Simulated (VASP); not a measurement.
Crystal: MnPt3.

```
CELL_PARAMETERS angstrom
3.90000 0.00000 0.00000
0.00000 3.90000 0.00000
0.00000 0.00000 3.90000
ATOMIC_POSITIONS crystal
Mn 0.00000 0.00000 0.00000
Pt 0.00000 0.50000 0.50000
Pt 0.50000 0.00000 0.50000
Pt 0.50000 0.50000 0.00000
```

| Quantity | Value |
| --- | --- |
| Program | VASP 6.6.1 |
| Task | relaxation of cell and atoms |
| Functional | PBEsol |
| Potentials or basis | VASP PAW PBE potentials, release 64 (Mn_pv, Pt) |
| Cutoff | 600 eV |
| k mesh | 9 × 9 × 9 |
| Occupations | gaussian, width 0.1 eV |
| Spin | collinear spin, ferromagnetic start |
| Starting moments | [4.0, 0.0, 0.0, 0.0] μB |

At the start: pressure -5.0 GPa; volume 14.83 Å³/atom.

**Question.** Where does the relaxation end?

**Answer.** Over 4 steps the energy falls by 5.1 meV/atom and the volume is 14.51 Å³/atom (-2.1 %); space group Pm-3m (No. 221, to 0.05 Å); moment 4.25 μB per cell.

The path:
| step | energy change (eV) | largest force (eV/Å) | pressure (GPa) | volume (Å³) |
| --- | --- | --- | --- | --- |
| 1 | 0.0000 | 0.0000 | -5.03 | 59.32 |
| 2 | 0.0824 | 0.0000 | 13.12 | 55.41 |
| 3 | -0.0204 | 0.0000 | -0.07 | 58.07 |
| 4 | -0.0204 | 0.0000 | 0.02 | 58.05 |

Final structure:
```
Mn Pt
1.0
     3.87192    0.00000    0.00000
     0.00000    3.87192    0.00000
     0.00000    0.00000    3.87192
Mn Pt
1 3
Cartesian
  0.0000 0.0000 0.0000
  0.0000 1.9360 1.9360
  1.9360 0.0000 1.9360
  1.9360 1.9360 0.0000
```

Caveat: the PAW data sets were made with another functional, which shifts forces and pressure a little.

Timing: the PBEsol cell relaxation behind this (4 atoms in its input) took 5 min of wall time on one MPI rank of Intel Xeon Platinum 8259CL (Skylake/Cascade Lake). Launch command: `mpirun -np 1 vasp_std > vasp.out`. The host was shared, so the time is rough.
